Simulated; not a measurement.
# TaAl3 (101): what the settings of a slab run do, part 2 of 2

Aim: change the settings of a slab run of TaAl3 (101), some on purpose to poor values, and see what happens to convergence, surface energy and work function.

DFT PBE, scalar-relativistic, plane waves, PAW.

## Step 6: Try: isolated along c

Along c the cell is not periodic, so the sheet has no images above or below.

The input, input.yaml:

```yaml
crystal:
  lattice:
    - [3.8591726226, 0.0, 0.0]
    - [-1.9295863113, 4.6971065222, 0.0]
    - [0.0, 0.0, 24.6758763636]
  atoms:
    - { symbol: Al, position: [0.2921898138, 0.5843796277, 0.3039405729] }
    - { symbol: Ta, position: [0.5843796277, 0.1687592554, 0.3395877415] }
    - { symbol: Al, position: [0.8765694415, 0.753138883, 0.3752349101] }
    - { symbol: Al, position: [0.1687592554, 0.3375185107, 0.4108820786] }
    - { symbol: Al, position: [0.4609490692, 0.9218981384, 0.4465292472] }
    - { symbol: Ta, position: [0.753138883, 0.5062777661, 0.4821764157] }
    - { symbol: Al, position: [0.0453286969, 0.0906573938, 0.5178235843] }
    - { symbol: Al, position: [0.3375185107, 0.6750370214, 0.5534707528] }
    - { symbol: Al, position: [0.6297083246, 0.2594166491, 0.5891179214] }
    - { symbol: Ta, position: [0.9218981384, 0.8437962768, 0.6247650899] }
    - { symbol: Al, position: [0.2140879522, 0.4281759045, 0.6604122585] }
    - { symbol: Al, position: [0.5062777661, 0.0125555321, 0.6960594271] }
  periodic: [true, true, false]
basis:
  ecutwfc: 420
kpoints:
  mp_grid: { grid: [10, 8, 1] }
hamiltonian:
  xc: pbe
scf:
  occupations: { method: gaussian, width: 0.1 }
output:
  forces: true
  stress: true
  eigenvalues: true
```

Started as:

```
dft run input.yaml --threads 2 --pin off --max-ram 5632MiB --backend cpu --events-out ev --progress --plain --runs-dir out
```

What it wrote:

```text
[... 37 lines left out ...]
SCF 1 converged in 10 iterations: F = -34633.241550 eV  dr2 = 9.70e-9
SCF converged after 10 iterations
Free energy (F): -34633.241550 eV
Harris-Foulkes:  -34633.241550 eV  (|F-HF|=5.71e-9)
Internal energy: -34633.201432 eV  (E = F + TS)
E sigma→0 (E₀):  -34633.221491 eV
Entropy (-TS):   -0.040118 eV (-3.343 meV/atom)
Fermi energy:    -4.165501 eV
--- Per-component energies (eV) ---
  E_band       = -1444.714871
  E_kinetic    = 1298.836699
  E_local      = -161827.089744  (includes V_loc(G=0)·N_el)
  E_nonlocal   = 138.420881
  E_hartree    = 80092.685939
  E_xc         = -1008.848706
  E_vxc        = -867.069037  (∫ρ·V_xc dr)
  E_paw        = -29397.121826  (= ΣΔE_a)
  E_vpaw       = -373.203158  (= ΣTr[D̂ρ^β])
  E_aug_tail   = 0.000444  (compensation charges beyond the density's cutoff)
  E_ewald      = 76069.914880
  E_smearing   = -0.040118  (= −TS)
  E_closure    = -0.000000  (closes the sum)
  Σ components = -34633.241550   (vs F -34633.241550, Δ=0.00e0)
--- Forces (eV/Å), atoms counted from 1 ---
  atom   1  Al    -0.00032579    -0.11072542     0.26020363
  atom   2  Ta     0.00189330     0.26466979     0.41119330
  atom   3  Al    -0.00063919    -0.00045670    -0.42237976
  atom   4  Al    -0.00058006     0.03535600    -0.44106099
  atom   5  Al     0.00071586    -0.05569011    -0.12639717
  atom   6  Ta    -0.00102215    -0.15240918     0.23996275
  atom   7  Al    -0.00016920    -0.06157461    -0.02627252
  atom   8  Al    -0.00063854     0.10967625     0.04420568
  atom   9  Al     0.00180608    -0.04489689     0.15124145
  atom  10  Ta     0.00041403    -0.20759613     0.12523029
  atom  11  Al    -0.00200472     0.00876273    -0.01157724
  atom  12  Al     0.00055084     0.21488520    -0.20434487
  max |Σ_I F_I| component: 4.53e-6 eV/Å
--- 2D stress c σ (N/m, compression-positive) ---
       -3.735455       0.007694       0.000000
        0.007694      -4.824210       0.000000
        0.000000       0.000000       0.000000
  P = ½ c Tr σ = -4.2798 N/m
--- Band table (eV; the first three rows and the last of 42) ---
  k-point 0: bands = ["-72.0667", "-71.8619", "-71.7226", "-38.7312", "-38.5331", "-38.4701", "-38.4284", "-38.3930", "-38.3494", "-38.3409", "-38.3211", "-38.1521", "-14.5113", "-13.5186", "-12.1262", "-10.4379", "-9.0085", "-8.3717", "-8.1313", "-7.5734", "-7.2315", "-7.0368", "-6.5937", "-6.2125", "-6.0642", "-6.0038", "-5.8684", "-5.4378", "-5.3719", "-5.1601", "-4.7876", "-4.4780", "-4.1060", "-3.8855", "-3.6698", "-3.3506", "-3.0380", "-2.8442", "-2.0713 (-2.0713°)", "-1.9407 (-1.9406°)", "-1.5701 (-1.5701°)", "-1.5611 (-1.5611°)", "-1.1734 (-1.1734°)", "-1.0157", "-0.7659"]
  k-point 1: bands = ["-72.0667", "-71.8619", "-71.7226", "-38.7312", "-38.5331", "-38.4701", "-38.4284", "-38.3934", "-38.3494", "-38.3409", "-38.3214", "-38.1525", "-14.3945", "-13.4059", "-12.0155", "-10.3895", "-9.5647", "-8.8907", "-8.3560", "-7.6685", "-7.1318", "-6.7849", "-6.3609", "-6.1948", "-6.0523", "-5.9321", "-5.6414", "-5.4009", "-5.3623", "-5.1143", "-4.8210", "-4.3562", "-4.1534", "-3.8796", "-3.7639", "-3.3287", "-2.9248", "-2.7481", "-2.3253", "-2.1646 (-2.1646°)", "-1.6880 (-1.6880°)", "-1.6046 (-1.6046°)", "-1.1141 (-1.1141°)", "-0.9041", "-0.7461"]
  k-point 2: bands = ["-72.0667", "-71.8619", "-71.7226", "-38.7311", "-38.5331", "-38.4702", "-38.4285", "-38.3943", "-38.3495", "-38.3410", "-38.3223", "-38.1532", "-14.0488", "-13.0740", "-11.7031", "-10.7500", "-10.1771", "-9.7175", "-8.5302", "-8.1850", "-7.1765", "-7.0617", "-6.0323", "-5.8955", "-5.8061", "-5.7781", "-5.4687", "-5.2471", "-5.1997", "-5.0138", "-4.6954", "-4.3095", "-4.1907", "-3.8459", "-3.7615", "-3.4638", "-2.8467", "-2.6805", "-2.5364", "-2.3386", "-1.8957 (-1.8957°)", "-1.7174 (-1.7174°)", "-1.2331 (-1.2331°)", "-0.9199", "-0.8819"]
  k-point 41: bands = ["-72.0661", "-71.8612", "-71.7219", "-38.7277", "-38.5705", "-38.4719", "-38.4656", "-38.3905", "-38.3846", "-38.3452", "-38.3180", "-38.1489", "-11.5788", "-11.5484", "-10.9846", "-10.5820", "-9.8657", "-9.4415", "-8.8403", "-8.6605", "-8.0241", "-7.6958", "-7.4880", "-7.1034", "-6.7728", "-6.5863", "-6.2088", "-6.0561", "-5.7999", "-5.4352", "-5.3140", "-4.7672", "-4.3087", "-4.2387", "-3.6069", "-3.4133", "-2.6256", "-2.5558", "-2.3859", "-2.1219", "-1.9982", "-1.9275", "-1.5610", "-1.1111", "-0.9573"]
  ° read free of the cell's end (the report's vacuum.weakly_bound_levels)
```

Run time: 66 s. Hardware: 2 threads of Intel Xeon Platinum 8375C at 2.90GHz (Ice Lake), shared host; peak memory 1.6 GiB.

From the log: work function 3.80 eV (top face), 4.53 eV (bottom face).

## Step 7: Try: field of 4.0 V/Å along c

Changes to input.yaml since step 6:

```diff
@@ -18,3 +18,2 @@
     - { symbol: Al, position: [0.5062777661, 0.0125555321, 0.6960594271] }
-  periodic: [true, true, false]
 basis:
@@ -27,2 +26,3 @@
   occupations: { method: gaussian, width: 0.1 }
+  max_iter: 70
 output:
@@ -31 +31,6 @@
   eigenvalues: true
+efield:
+  axis: 3
+  dipole_correction: true
+  ramp_width: 0.04
+  amplitude: 4.0
```

Started as:

```
dft run input.yaml --threads 2 --pin off --max-ram 5632MiB --backend cpu --events-out ev --progress --plain --runs-dir out
```

What it wrote, cut to the lines that bear on the results:

```text
Warning: crystal.symmetry: narrowed to the stabiliser of the k-point mesh — unitary ops 2 → 1; excluded 1 operation that carries a point of the 10×8×1 mesh (shift [0, 0, 0]) off the mesh (the run samples exactly the mesh kpoints.mp_grid names, as under crystal.symmetry.detect: false, and [...]
Warning: RAYON_NUM_THREADS=2 ignored (pool sized by the plan → 2); use --threads N
[...]
[... 4 set-up lines as earlier in the session ...]
[...]
Crystal: 12 atoms, lattice volume = 447.298 Å³
Basis set: ecut = 420 eV, 8791 PW (Γ), exchange–correlation on 54×72×360 points (8 copies of the dense FFT grid, shifted against one another)
Bands: 45, of which v1, the nominal top of the filled ones, is band 33 counted from 1 (32 counted from 0)
[... 1 set-up line as earlier in the session ...]
k-points: 42 of 80 (time reversal used)
[...]
WARN: efield: at this solve's end the planar-averaged density reaches 4.94e-3 e/Å³ inside the ramp window [0.9395, 0.1780] (bound 1e-5 e/Å³); the window's nearer edge stands 3.11 Å from this solve's nearest atom along the axis. Its free energy, forces, stress, dipole, levels and responses [...]
Free energy (F): -34643.705435 eV
[...]
E sigma→0 (E₀):  -34643.692179 eV
Entropy (-TS):   -0.026512 eV (-2.209 meV/atom)
Fermi energy:    1.812825 eV
Dipole field:    D = 2.101303 V/Å  (p = 5.194266 e·Å, saw-weighted, corrected)
Work function:   not extracted (applied field tilts the vacuum); planar V_es + V_field profile in the machine report
Levels:          The Fermi level and band energies are counted from a zero that moves with the ramp; work functions are not
Vacuum region:   at the solve's end the planar-averaged density reaches 4.94e-3 e/Å³ inside the ramp window [0.9395, 0.1780] (bound 1e-5 e/Å³)
[...]
--- Forces (eV/Å), atoms counted from 1 ---
  atom   1  Al    -0.00171279    -0.03818528     0.02593922
  atom   2  Ta     0.00020794     0.17821375     0.31856265
  atom   3  Al     0.00238982     0.02874041    -0.42392781
  atom   4  Al    -0.00055266     0.00150767    -0.44960213
  atom   5  Al    -0.00034137    -0.05067317    -0.14554516
  atom   6  Ta     0.00001304    -0.12441534     0.20288184
  atom   7  Al    -0.00036814    -0.05094445    -0.03574327
  atom   8  Al     0.00033200     0.09279664     0.01641663
[...]
--- Stress (GPa, compression-positive) ---
        1.887280      -0.000838       0.000544
       -0.000838       1.447004      -0.183464
        0.000544      -0.183464       2.464756
  P = ⅓ Tr σ = 1.9330 GPa (19.330 kbar)
--- Band table (eV; the first three rows and the last of 42) ---
[...]
```

It took 68 s on 2 threads of Intel Xeon Platinum 8375C at 2.90GHz (Ice Lake), shared host; peak memory 1 GiB.

## Step 8: All changes side by side

This closing draws on all 2 parts.

| change | outcome | SCF cycles | time | ΔE (meV/atom) | Δγ (J/m²) | Δφ, top face (eV) | largest force (eV/Å) |
| --- | --- | --- | --- | --- | --- | --- | --- |
| base run | converged | 9 | 46 s | 0 | 0 | 0 | 0.489 |
| vacuum of 5 Å | converged with warnings | 8 | 16 s | -4.1 | -0.022 | -0.41 | 0.470 |
| k mesh 15×12×1 | converged | 8 | 66 s | -0.2 | -0.001 | 0.00 | 0.490 |
| mixing β = 0.9 | converged | 9 | 31 s | 0.0 | 0.000 | 0.00 | 0.489 |
| field of -0.3 V/Å along c | converged with warnings | 16 | 76 s | -2.9 |  |  | 0.496 |
| isolated along c | converged with warnings | 10 | 66 s | 0.0 | 0.000 | 0.00 | 0.489 |
| field of 4.0 V/Å along c | converged with warnings | 12 | 68 s | -872.6 |  |  | 0.450 |

**Reading.** Changes count from the base run, and γ keeps the base's bulk energy; total energies of different functionals are not compared. The surface energy moves most with vacuum of 5 Å (-0.022 J/m²). The work function is most disturbed by vacuum of 5 Å (-0.41 eV). Runs at poor settings converge too, but their values are no properties of the surface.
